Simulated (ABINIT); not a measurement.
Runs of ABINIT 10.8.3 (patched build) on TaRu. The structure is orthorhombic, space group Cmmm (No. 65). Conventional cell: a = 3.308 Å, b = 4.683 Å, c = 4.162 Å, α = 90.00°, β = 90.00°, γ = 90.00°. Ta (site symmetry mmm) has 4 Ru at 2.66 Å and 4 Ta at 2.87 Å as nearest neighbours. Around Ru (site symmetry mmm) lie 4 Ta at 2.66 Å and 4 Ru at 2.87 Å. The cell comes from a database or a generator and needn't be the stable form of this composition.

```csv
level,gap on the mesh (eV),pressure (GPa)
BLYP,none,8.5
revPBE,none,1.7
RPBE,none,2.7
LDA,none,-13.7
PW91,none,-0.8
PBE,none,-0.9
WC,none,(a)
PBEsol,none,-8.7
r2SCAN,none,-4.5
SCAN,none,(b)
AM05,none,-9.9
```

Alike in all rows: task single point; potentials or basis JTH PAW PBE v2.0; no spin polarisation; cell as given; k mesh 10 × 10 × 7; cutoff (eV) 626; smearing fermi-dirac 0.05 eV.

Task: Estimate the missing entries.

Result: (a) -7.3; (b) -9.7.

Caveats: the PAW data sets were made with another functional, which shifts forces and pressure a little (some runs).

A k mesh can miss the band edges, and the runs leave out spin-orbit coupling on Ru, Ta.

A gap of «none» marks a metal or a gap under the smearing width.

Time and hardware: 11 timed runs behind this (inputs of 2 atoms) needed 1.7 to 6.7 min of wall time each (median 1.8 min), on one thread of Arm Neoverse V1. Of these: LDA single point, 1.7 min; RPBE single point, 1.7 min; PBEsol single point, 1.8 min; SCAN single point, 6.7 min. Each time covers all that its run computed. The hosts were shared with other jobs.
